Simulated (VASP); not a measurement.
# Assorted systems: density of states

PBE, VASP 6.6.1. Cutoff, mesh and other numerical settings are chosen for each system.

| System | Space group | k mesh | Gap on the mesh (eV) |
|---|---|---|---|
| TiAl | Pm-3m | 25 × 25 × 25 | 0.000 |
| AlNi | Pm-3m | 28 × 28 × 28 | 0.000 |
| InSe | R3m | 19 × 19 × 19 | 0.475 |
| SnSe₂ | P-3m1 | 20 × 20 × 11 | 0.706 |
| CsBr | Pm-3m | 15 × 15 × 15 | 4.413 |
| MoTe₂ | P6_3/mmc | 21 × 21 × 5 | 0.707 |

Limits: Spin-orbit coupling is left out, which matters most with heavy elements.

## Input for TiAl (Pm-3m)

INCAR.step1:
```
ALGO = Normal
EDIFF = 1E-6
ENCUT = 550
GGA = PE
GGA_COMPAT = False
ISMEAR = 1
LASPH = True
LCHARG = True
LMAXMIX = 4
LREAL = False
LWAVE = False
NBANDS = 24
NELM = 120
PREC = Accurate
SIGMA = 0.1
```

INCAR.step2, as INCAR.step1 but for:
```
- ISMEAR = 1
- LCHARG = True
- SIGMA = 0.1
+ EMAX = 16.7668
+ EMIN = -8.2332
+ ICHARG = 11
+ ISMEAR = -5
+ LCHARG = False
+ LORBIT = 11
+ NEDOS = 4001
```

KPOINTS.step1:
```
k-points
0
Gamma
  9 9 9
```

KPOINTS.step2:
```
Automatic mesh
0
Gamma
  25 25 25
  0 0 0
```

POSCAR:
```
TiAl
1.0
    3.1790640000      0.0000000000      0.0000000000
    0.0000000000      3.1790640000      0.0000000000
    0.0000000000      0.0000000000      3.1790640000
Ti Al
1 1
Direct
    0.0000000000      0.0000000000      0.0000000000
    0.5000000000      0.5000000000      0.5000000000
```

Commands (each step's output is kept before the next begins):
```
cat potpaw_PBE.64/Ti_sv/POTCAR potpaw_PBE.64/Al/POTCAR > POTCAR
cp INCAR.step1 INCAR
cp KPOINTS.step1 KPOINTS
mpirun -np 1 vasp_std > vasp.out
cp INCAR.step2 INCAR
cp KPOINTS.step2 KPOINTS
mpirun -np 1 vasp_std > vasp.out
```

Run times: 6 timed runs behind this (inputs of 2 to 6 atoms) needed 38 s to 11 min of wall time each (median 3.5 min), on 1 to 8 MPI ranks of various AMD EPYC and Intel Xeon processors. The hosts were shared with other jobs.
